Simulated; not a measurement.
# Al2Os: squeezing one contact

An exercise on one series of results from a longer session: the logs are not shown, and one member is left open.

Computed with an electronic-structure code (DFT, LDA, all-electron LAPW, scalar-relativistic, unless a step's input says otherwise).

5 further runs of the same task are left out: 5 that didn't finish.

## The structure to begin with

The structure is tetragonal, space group I4/mmm (No. 139). The conventional cell has a = 3.155 Å, b = 3.155 Å, c = 8.303 Å, α = 90.00°, β = 90.00°, γ = 90.00°. Around Al (site symmetry 4mm) lie 5 Os at 2.60 to 2.81 Å and 5 Al at 2.67 to 2.68 Å. Around Os (site symmetry 4/mmm) lie 10 Al at 2.60 to 2.81 Å.

Coordinates:

```cif
data_structure
_symmetry_space_group_name_H-M 'P 1'
_symmetry_Int_Tables_number 1
_cell_length_a 4.7129
_cell_length_b 4.7129
_cell_length_c 4.7129
_cell_angle_alpha 140.884
_cell_angle_beta 140.884
_cell_angle_gamma 56.513
_cell_volume 41.33
loop_
_atom_site_label
_atom_site_type_symbol
_atom_site_fract_x
_atom_site_fract_y
_atom_site_fract_z
_atom_site_occupancy
Al1 Al 0.33867 0.33867 0.00000 1
Al2 Al 0.66133 0.66133 0.00000 1
Os1 Os 0.00000 0.00000 0.00000 1
```

Atoms are numbered in the order of the input: Al1, Al2, Os3.

Set-up of the first run:

input.yaml reads:

```yaml
crystal:
  lattice:
    - [-1.5776634096, 1.5776634096, 4.1512701384]
    - [1.5776634096, -1.5776634096, 4.1512701384]
    - [1.5776634096, 1.5776634096, -4.1512701384]
  atoms:
    - { symbol: Al, position: [0.33866814, 0.33866814, 0.0] }
    - { symbol: Al, position: [0.66133186, 0.66133186, 0.0] }
    - { symbol: Os, position: [0.0, 0.0, 0.0] }
kpoints:
  mp_grid: { grid: [10, 10, 10] }
scf:
  occupations: { method: fermi_dirac, width: 0.03 }
hamiltonian:
  xc: lda
  pseudopotentials: { kind: all_electron, lapw: { basis_error: 0.001 } }
output:
  forces: true
  stress: true
  eigenvalues: true
  populations: true
```

On the command line:

```bash
dft run input.yaml --threads 1 --pin off --max-ram 3072MiB --backend cpu --events-out ev --progress --plain --runs-dir out
```

Steps of the session up to this table: The bond as given, LAPW; Shortest bond scaled by 1.1, LAPW; Shortest bond scaled by 0.76, LAPW; Shortest bond scaled by 0.7, LAPW.

One of the session's tables, all rows but one given; the rest of the session is left out.

| method | length (Å) | F from the given length (eV/cell) | force along the bond (eV/Å) | pressure (GPa) | largest force (eV/Å) |
| --- | --- | --- | --- | --- | --- |
| LAPW | 1.822 | 4.950 | 20.340 | 43.36 | 20.392 |
| LAPW | 1.978 | ? | ? | ? | ? |
| LAPW | 2.602 | 0.000 | -0.017 | -4.45 | 0.064 |
| LAPW | 2.863 | 0.214 | -1.563 | -2.45 | 1.581 |
| PAW | 1.509 | 16.473 | 61.469 | 120.52 | 61.600 |
| PAW | 1.822 | 4.955 | 20.348 | 43.55 | 20.403 |
| PAW | 1.978 | 2.518 | 11.600 | 23.56 | 11.668 |
| PAW | 2.602 | 0.000 | -0.017 | -4.38 | 0.064 |
| PAW | 2.863 | 0.214 | -1.567 | -2.37 | 1.584 |
| PAW (partial_waves polarizable) | 1.509 | – | 61.460 | 120.50 | 61.592 |

Q: Estimate the row for LAPW, 1.978 from the others.

The run gave: F from the given length (eV/cell): 2.515; force along the bond (eV/Å): 11.584; pressure (GPa): 23.39; largest force (eV/Å): 11.649.

To keep in mind: Rows by PAW come from runs of the same series that aren't printed here. Warnings in the runs' records: gradients without spin orbit, efg cores unanswered.

Cost: 10 timed runs behind this (inputs of 3 atoms) took 4.8 s to 8.4 min of wall time each (median 20 s), on one thread of Intel Xeon Platinum 8375C (Ice Lake). The hosts were shared with other jobs. The program was a development build.
